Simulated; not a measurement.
# K: convergence with LAPW's basis error target

An exercise on one series of results from a longer session: the logs are not shown, and one member is left open.

Program: an electronic-structure code. Level of theory: DFT, r2SCAN, all-electron LAPW, scalar-relativistic. These are calculated values, not measurements.

### The starting structure

The structure is cubic, space group Fm-3m (No. 225). Conventional cell: a = 6.784 Å, b = 6.784 Å, c = 6.784 Å, α = 90.00°, β = 90.00°, γ = 90.00°.

Structure file:

```cif
data_structure
_symmetry_space_group_name_H-M 'P 1'
_symmetry_Int_Tables_number 1
_cell_length_a 4.7968
_cell_length_b 4.7968
_cell_length_c 4.7968
_cell_angle_alpha 60.000
_cell_angle_beta 60.000
_cell_angle_gamma 60.000
_cell_volume 78.05
loop_
_atom_site_label
_atom_site_type_symbol
_atom_site_fract_x
_atom_site_fract_y
_atom_site_fract_z
_atom_site_occupancy
K1 K 0.00000 0.00000 0.00000 1
```

The cell is one relaxed in the Materials Project, used as it stands.

Set-up of the first run:

File input.yaml:

```yaml
crystal:
  lattice:
    - [0.0, 3.391872818, 3.391872818]
    - [3.391872818, 0.0, 3.391872818]
    - [3.391872818, 3.391872818, 0.0]
  atoms:
    - { symbol: K, position: [0.0, 0.0, 0.0] }
kpoints:
  mp_grid: { grid: [11, 11, 11] }
scf:
  occupations: { method: fermi_dirac, width: 0.05 }
hamiltonian:
  xc: r2scan
  pseudopotentials: { kind: all_electron, lapw: { basis_error: 0.03 } }
output:
  forces: true
  stress: true
  eigenvalues: true
```

Started as:

```bash
$ dft run input.yaml --threads 1 --pin off --max-ram 2048MiB --backend cpu --events-out ev --progress --plain --runs-dir out
```

Steps of the session up to this table: With basis error target 0.03 eV/atom; With basis error target 0.01 eV/atom; With basis error target 0.003 eV/atom; With basis error target 0.0001 eV/atom.

One table of the session follows, with a row left open; its other results are not shown here.

```
basis error target (eV/atom)  pressure (GPa)
                        0.03           -0.02
                        0.01               ?
                       0.003           -0.05
                      0.0001           -0.05
```

Q: Estimate the row for basis error target (eV/atom) = 0.01 from the others.

Worked estimate for «pressure (GPa)». A straight line through the neighbours (0.03, -0.02) and (0.003, -0.05) gives -0.02 + (-0.05 + 0.02) × (0.01 − 0.03) / (0.003 − 0.03) = -0.04; a parabola fitted to 3 rows on both sides gives -0.05.

As computed: pressure (GPa): -0.04. In «pressure (GPa)» the line misses by 0.00 and the parabola by -0.01.

Energies are those extrapolated to zero smearing.

Time and hardware: 4 timed runs behind this needed 0.83 to 2.6 s of wall time each, on one thread (processor not recorded). The program was a development build.
